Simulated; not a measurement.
Field gradients at the nuclei of SrHfO3

```
CELL_PARAMETERS angstrom
4.06900 0.00000 0.00000
0.00000 4.06900 0.00000
0.00000 0.00000 4.06900
ATOMIC_POSITIONS crystal
Sr 0.00000 0.00000 0.00000
Hf 0.50000 0.50000 0.50000
O 0.50000 0.50000 0.00000
O 0.00000 0.50000 0.50000
O 0.50000 0.00000 0.50000
```

Atom numbers follow the list: Sr1, Hf2, O3, O4, O5.

The geometry is COD entry 1010425, unchecked; take it as a test cell. It is an old determination, and later ones may differ.

All numbers are computed: DFT, PBE, all-electron PAW with datasets made for the crystal, scalar-relativistic; DFT, PBE, PAW with the program's default frozen-core files, scalar-relativistic.

For the crystal-made all-electron datasets (AE datasets): a Γ-centred 6×6×6 k mesh, Fermi–Dirac smearing of 0.02 eV, cutoff 480 eV (chosen by the program for this cell), no spin polarisation. PAW takes a cutoff of 420 eV at this cell. The runs share mesh, smearing and spin set-up.

Spin–orbit coupling is left out, which moves gradients at and beside heavy atoms by some per cent and at worst by a factor of two.

Vzz is the principal value of largest size of the traceless field-gradient tensor, in 10²¹ V/m², and η = (Vxx − Vyy)/Vzz with |Vzz| ≥ |Vyy| ≥ |Vxx|.

| site | site symmetry | Vzz (η), AE datasets | Vzz (η), PAW |
| --- | --- | --- | --- |
| Sr1 | m-3m | 0 (under 0.004) | 0 (under 0.004) |
| Hf2 | m-3m | 0 (under 0.004) | 0 (under 0.004) |
| O3 | 4/mm.m | ? | ? |

Task: What belongs in the row "O3", column "Vzz (η), PAW"?

Result: -2.02 (η = 0.00).

Task: Fill in "Vzz (η), AE datasets" for the row "O3".

Result: -2.07 (η = 0.00).

Task: Taking Q(O-17) = -0.0256 b, what quadrupole coupling constant follows at O3 from AE datasets?

Result: Cq = eQVzz/h = 24.180 MHz × -0.0256 × (-2.07) = 1.28 MHz.

Of two timed runs behind this (inputs of 5 atoms), the shorter took 16 s of wall time and the longer 24 s, on 2 threads (processor not recorded). The program was a development build.
